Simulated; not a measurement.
# LuSe (Fm-3m): equation of state

How stiff is LuSe in PBE, and what volume does it want? The cell is scaled to several volumes.

Program: an electronic-structure code. These are calculated values, not measurements. Logs are shortened: lines on timing, memory, paths and dates and some standing lists are left out, and cuts for length are marked.

## (1) The crystal as given

Symmetry: Fm-3m, No. 225, cubic system. The conventional cell has a = 5.576 Å, b = 5.576 Å, c = 5.576 Å, α = 90.00°, β = 90.00°, γ = 90.00°. Around Lu (site symmetry m-3m) lie 6 Se at 2.79 Å. Se (site symmetry m-3m) has 6 Lu at 2.79 Å as nearest neighbours.

## (2) Single point, PBE, 20.37 Å³/atom (volume scaled by 0.94)

input.yaml

```yaml
crystal:
  lattice:
    - [0.0, 2.7310860711, 2.7310860711]
    - [2.7310860711, 0.0, 2.7310860711]
    - [2.7310860711, 2.7310860711, 0.0]
  atoms:
    - { symbol: Lu, position: [0.0, 0.0, 0.0] }
    - { symbol: Se, position: [0.5, 0.5, 0.5] }
hamiltonian:
  xc: pbe
  pseudopotentials: { kind: paw }
kpoints:
  mp_grid: { grid: [8, 8, 8] }
scf:
  occupations: { method: fermi_dirac, width: 0.05 }
output:
  forces: true
  stress: true
  eigenvalues: true
```

Potentials or basis: built-in PAW.

On the command line:

```sh
> dft run input.yaml --threads 2 --pin off --max-ram 5120MiB --backend cpu --events-out ev --progress --plain --runs-dir out
```

What it wrote:

```text
Warning: RAYON_NUM_THREADS=2 ignored (pool sized by the plan → 2); use --threads N
Engine: dft, x86_64-unknown-linux-gnu
Pseudopotentials: kind: paw
Pseudopotential: Lu, paw, valence charge 25, recommended cutoff 420 eV (normal), Lu.paw
Pseudopotential: Se, paw, valence charge 16, recommended cutoff 420 eV (normal), Se.paw
Functional definition: PBE
  parameter kappa = 0.804
  parameter beta = 0.06672455060314922
  exchange = pbe_x(kappa = kappa, mu = beta*pi^2/3)
  correlation = pbe_c(beta = beta)
Crystal: 2 atoms, lattice volume = 40.741 Å³
Basis set: ecut = 420 eV, 821 PW (Γ), exchange–correlation on 54×54×54 points (8 copies of the dense FFT grid, shifted against one another)
Bands: 25, of which v1, the nominal top of the filled ones, is band 21 counted from 1 (20 counted from 0)
Symmetry: 48 space group operations
Space group: Fm-3m (ITA 225), of the structure as read, at distance tolerance 3.4e-5 Å
k-points: 29 of 512
Non-local potential: Lu, projectors of the file, l = 0: 3, l = 1: 2, l = 2: 2, l = 3: 3
Non-local potential: Se, projectors of the file, l = 0: 2, l = 1: 2, l = 2: 3, l = 3: 1
PAW form: soft (Blöchl's): semilocal exchange-correlation on the pseudo side does not see the compensation charge
PAW one-centre angular grid: Lu, 590 points (default); XC on 64 Gauss nodes
PAW one-centre angular grid: Se, 590 points (default); XC on 64 Gauss nodes
Initial density: superposition of atomic densities (neutral atoms: chi_scale 0, normalization atom), corrected by the library's trained network
Initial wavefunctions: pseudopotential atomic-orbital guess
Functional: x = pbe(κ = 0.804, μ = 0.2195149727645171), c = pbe(β = 0.06672455060314922)
SCF iter   1: F=—  HF=-20204.435310 eV  |F-HF|=—  |Δ(HF+E_count)|=         —  Δρ=8.96e-4  dr2=1.22e-4  ethr=1.77e-3  ⟨swp⟩=5.1  Hψ=3473  notcnv=0
preconditioner: auto → Kerker (q_TF=auto, 2.731 Å⁻¹)  [metal: Δε(μ)=0.114 eV  Ē_g=13.577 eV  σ=0.050 eV  W_gap=0.50  n_scr=14 (ndim 8)  ℏωp=31.3 eV  f_vac=0.000  D(μ)=1.34/eV (n_scr^D=14)]
SCF iter   2: F=—  HF=-20204.432854 eV  |F-HF|=—  |Δ(HF+E_count)|=   2.46e-3  Δρ=4.71e-4  dr2=3.78e-5  ethr=2.99e-7  ⟨swp⟩=4.3  Hψ=2697  notcnv=0  defer=1
SCF iter   3: F=—  HF=-20204.432871 eV  |F-HF|=—  |Δ(HF+E_count)|=   1.69e-5  Δρ=2.54e-4  dr2=1.20e-5  ethr=9.23e-8  ⟨swp⟩=2.6  Hψ=1495  notcnv=0  defer=1
SCF iter   4: F=—  HF=-20204.432874 eV  |F-HF|=—  |Δ(HF+E_count)|=   3.88e-6  Δρ=1.19e-4  dr2=3.79e-6  ethr=2.94e-8  ⟨swp⟩=3.3  Hψ=1632  notcnv=0  defer=1
SCF iter   5: F=—  HF=-20204.432872 eV  |F-HF|=—  |Δ(HF+E_count)|=   2.31e-6  Δρ=4.37e-5  dr2=3.34e-7  ethr=9.25e-9  ⟨swp⟩=3.0  Hψ=1612  notcnv=0  defer=1
SCF iter   6: F=-20204.432872 eV  HF=-20204.432872 eV  |F-HF|=7.43e-9  |Δ(HF+E_count)|=   8.08e-8  Δρ=2.35e-5  dr2=8.12e-8  ethr=2.44e-10  ⟨swp⟩=8.4  Hψ=4450  notcnv=0
SCF 1 converged in 6 iterations: F = -20204.432872 eV  dr2 = 8.12e-8
SCF converged after 6 iterations
Free energy (F): -20204.432872 eV
Harris-Foulkes:  -20204.432872 eV  (|F-HF|=7.43e-9)
Internal energy: -20204.422372 eV  (E = F + TS)
E sigma→0 (E₀):  -20204.427622 eV
Entropy (-TS):   -0.010500 eV (-5.250 meV/atom)
Fermi energy:    17.322719 eV
--- Per-component energies (eV) ---
  E_band       = -212.803310
  E_kinetic    = 546.281747
  E_local      = -8341.295257  (includes V_loc(G=0)·N_el)
  E_nonlocal   = -20.819417
  E_hartree    = 3696.592062
  E_xc         = -326.795113
  E_vxc        = -362.504539  (∫ρ·V_xc dr)
  E_paw        = -9285.010943  (= ΣΔE_a)
  E_vpaw       = 572.335130  (= ΣTr[D̂ρ^β])
  E_aug_tail   = -0.000562  (compensation charges beyond the density's cutoff)
  E_ewald      = -6473.374890
  E_smearing   = -0.010500  (= −TS)
  E_closure    = -0.000000  (closes the sum)
  Σ components = -20204.432872   (vs F -20204.432872, Δ=0.00e0)
--- Forces (eV/Å), atoms counted from 1 ---
  atom   1  Lu     0.00000000    -0.00000000    -0.00000000
  atom   2  Se     0.00000000    -0.00000000     0.00000000
  max |Σ_I F_I| component: 2.58e-29 eV/Å
--- Stress (GPa, compression-positive) ---
        9.936723      -0.000000      -0.000000
       -0.000000       9.936723       0.000000
       -0.000000       0.000000       9.936723
  P = ⅓ Tr σ = 9.9367 GPa (99.367 kbar)
--- Band table (eV; the first three rows and the last of 29) ---
  k-point 0: bands = ["-39.8405", "-32.0431", "-32.0431", "-32.0276", "-32.0276", "-32.0276", "-10.5431", "-10.5431", "-10.5431", "1.1753", "11.1843", "11.1843", "11.1843", "11.3545", "11.4057", "11.4057", "11.4057", "14.4680", "14.4680", "14.4680", "17.0513", "17.0513", "17.0513", "18.0457", "18.0457"]
  k-point 1: bands = ["-39.8394", "-32.0431", "-32.0431", "-32.0276", "-32.0276", "-32.0276", "-10.5817", "-10.5454", "-10.5454", "1.3624", "11.1345", "11.1952", "11.1952", "11.3585", "11.3980", "11.3980", "11.4060", "13.2955", "13.8776", "13.8776", "17.2411", "17.4011", "17.4011", "18.9093", "18.9093"]
  k-point 2: bands = ["-39.8369", "-32.0432", "-32.0432", "-32.0275", "-32.0274", "-32.0274", "-10.6728", "-10.5512", "-10.5512", "1.8509", "10.7815", "11.2326", "11.2326", "11.3678", "11.3810", "11.3810", "11.4068", "11.8318", "12.9505", "12.9505", "17.5250", "18.2391", "18.2391", "20.7733", "20.7733"]
  k-point 28: bands = ["-39.8314", "-32.0430", "-32.0422", "-32.0274", "-32.0274", "-32.0269", "-10.6788", "-10.6788", "-10.6306", "2.4288", "11.0240", "11.2335", "11.2335", "11.3692", "11.3692", "11.3855", "11.4036", "11.7190", "11.7190", "11.8173", "18.3995", "18.3995", "19.2894", "21.2345", "21.4117"]
```

It took 0.97 s on 2 threads of AMD EPYC 7B13 (Zen 3), shared host; peak memory 0.4 GiB.

What came out:

```yaml
Free_energy: -20204.4329 eV
Pressure: 9.9 GPa
Band_gap_on_the_k_mesh: none (metal or under the smearing width)
```

## (3) Single point, PBE, 20.80 Å³/atom (volume scaled by 0.96)

input.yaml: that of step 2 with these lines changed.

```diff
@@ -2,5 +2,5 @@
   lattice:
-    - [0.0, 2.7310860711, 2.7310860711]
-    - [2.7310860711, 0.0, 2.7310860711]
-    - [2.7310860711, 2.7310860711, 0.0]
+    - [0.0, 2.7503197053, 2.7503197053]
+    - [2.7503197053, 0.0, 2.7503197053]
+    - [2.7503197053, 2.7503197053, 0.0]
   atoms:
```

Potentials or basis: built-in PAW.

On the command line:

```sh
> dft run input.yaml --threads 2 --pin off --max-ram 5120MiB --backend cpu --events-out ev --progress --plain --runs-dir out
```

It took 0.93 s on 2 threads of AMD EPYC 7B13 (Zen 3), shared host; peak memory 0.39 GiB.

It converged, with:

```yaml
Free_energy: -20204.4797 eV
Pressure: 7.4 GPa
Band_gap_on_the_k_mesh: none (metal or under the smearing width)
```

## (4) Single point, PBE, 21.24 Å³/atom (volume scaled by 0.98)

input.yaml: that of step 3 with these lines changed.

```diff
@@ -2,5 +2,5 @@
   lattice:
-    - [0.0, 2.7503197053, 2.7503197053]
-    - [2.7503197053, 0.0, 2.7503197053]
-    - [2.7503197053, 2.7503197053, 0.0]
+    - [0.0, 2.7692880268, 2.7692880268]
+    - [2.7692880268, 0.0, 2.7692880268]
+    - [2.7692880268, 2.7692880268, 0.0]
   atoms:
```

On the command line:

```sh
> dft run input.yaml --threads 2 --pin off --max-ram 5120MiB --backend cpu --events-out ev --progress --plain --runs-dir out
```

Wall time 0.94 s (2 threads of AMD EPYC 7B13 (Zen 3), shared host); peak memory 0.41 GiB.

Results (log left out):

```yaml
Free_energy: -20204.5136 eV
Pressure: 5.2 GPa
Band_gap_on_the_k_mesh: none (metal or under the smearing width)
```

## (5) Single point, PBE, 21.67 Å³/atom

input.yaml: that of step 4 with these lines changed.

```diff
@@ -2,5 +2,5 @@
   lattice:
-    - [0.0, 2.7692880268, 2.7692880268]
-    - [2.7692880268, 0.0, 2.7692880268]
-    - [2.7692880268, 2.7692880268, 0.0]
+    - [0.0, 2.788, 2.788]
+    - [2.788, 0.0, 2.788]
+    - [2.788, 2.788, 0.0]
   atoms:
```

On the command line:

```sh
> dft run input.yaml --threads 2 --pin off --max-ram 5120MiB --backend cpu --events-out ev --progress --plain --runs-dir out
```

It took 0.97 s on 2 threads of AMD EPYC 7B13 (Zen 3), shared host; peak memory 0.37 GiB.

Results (log left out):

```yaml
Free_energy: -20204.5359 eV
Pressure: 3.1 GPa
Band_gap_on_the_k_mesh: none (metal or under the smearing width)
```

## (6) Single point, PBE, 22.10 Å³/atom (volume scaled by 1.02)

input.yaml: that of step 5 with these lines changed.

```diff
@@ -2,5 +2,5 @@
   lattice:
-    - [0.0, 2.788, 2.788]
-    - [2.788, 0.0, 2.788]
-    - [2.788, 2.788, 0.0]
+    - [0.0, 2.8064641143, 2.8064641143]
+    - [2.8064641143, 0.0, 2.8064641143]
+    - [2.8064641143, 2.8064641143, 0.0]
   atoms:
```

Potentials or basis: built-in PAW.

On the command line:

```sh
> dft run input.yaml --threads 2 --pin off --max-ram 5120MiB --backend cpu --events-out ev --progress --plain --runs-dir out
```

It took 0.97 s on 2 threads of AMD EPYC 7B13 (Zen 3), shared host; peak memory 0.4 GiB.

It converged, with:

| Item | Value |
| --- | --- |
| Free energy | -20204.5477 eV |
| Pressure | 1.3 GPa |
| Band gap on the k mesh | none (metal or under the smearing width) |

## (7) Single point, PBE, 22.54 Å³/atom (volume scaled by 1.04)

input.yaml: that of step 6 with these lines changed.

```diff
@@ -2,5 +2,5 @@
   lattice:
-    - [0.0, 2.8064641143, 2.8064641143]
-    - [2.8064641143, 0.0, 2.8064641143]
-    - [2.8064641143, 2.8064641143, 0.0]
+    - [0.0, 2.8246884179, 2.8246884179]
+    - [2.8246884179, 0.0, 2.8246884179]
+    - [2.8246884179, 2.8246884179, 0.0]
   atoms:
```

On the command line:

```sh
> dft run input.yaml --threads 2 --pin off --max-ram 5120MiB --backend cpu --events-out ev --progress --plain --runs-dir out
```

Wall time 0.96 s (2 threads of AMD EPYC 7B13 (Zen 3), shared host); peak memory 0.4 GiB.

Results (log left out):

* Free energy: -20204.5501 eV
* Pressure: -0.3 GPa
* Band gap on the k mesh: none (metal or under the smearing width)

## (8) Single point, PBE, 22.97 Å³/atom (volume scaled by 1.06)

input.yaml: that of step 7 with these lines changed.

```diff
@@ -2,5 +2,5 @@
   lattice:
-    - [0.0, 2.8246884179, 2.8246884179]
-    - [2.8246884179, 0.0, 2.8246884179]
-    - [2.8246884179, 2.8246884179, 0.0]
+    - [0.0, 2.8426805489, 2.8426805489]
+    - [2.8426805489, 0.0, 2.8426805489]
+    - [2.8426805489, 2.8426805489, 0.0]
   atoms:
```

On the command line:

```sh
> dft run input.yaml --threads 2 --pin off --max-ram 5120MiB --backend cpu --events-out ev --progress --plain --runs-dir out
```

It took 0.95 s on 2 threads of AMD EPYC 7B13 (Zen 3), shared host; peak memory 0.4 GiB.

It converged, with:

* Free energy: -20204.5443 eV
* Pressure: -1.8 GPa
* Band gap on the k mesh: none (metal or under the smearing width)

## (9) Equation of state, PBE

Potentials or basis: built-in PAW.

No new run: the results of the series are fitted here.

What came out:

| Property | Result |
| --- | --- |
| Equilibrium volume | 22.44 Å³/atom |
| Bulk modulus | 82 GPa |
| Pressure derivative of the bulk modulus | 4.7 |

Energy against volume, from the lowest point:
```tsv
volume (Å³/atom)	energy (meV/atom)
20.371	58.63
20.804	35.21
21.238	18.24
21.671	7.10
22.104	1.22
22.538	0.00
22.971	2.90
```

The run has no spin-orbit coupling, so splittings on Lu are missing. PBE usually gives volumes a little too large and moduli too small.
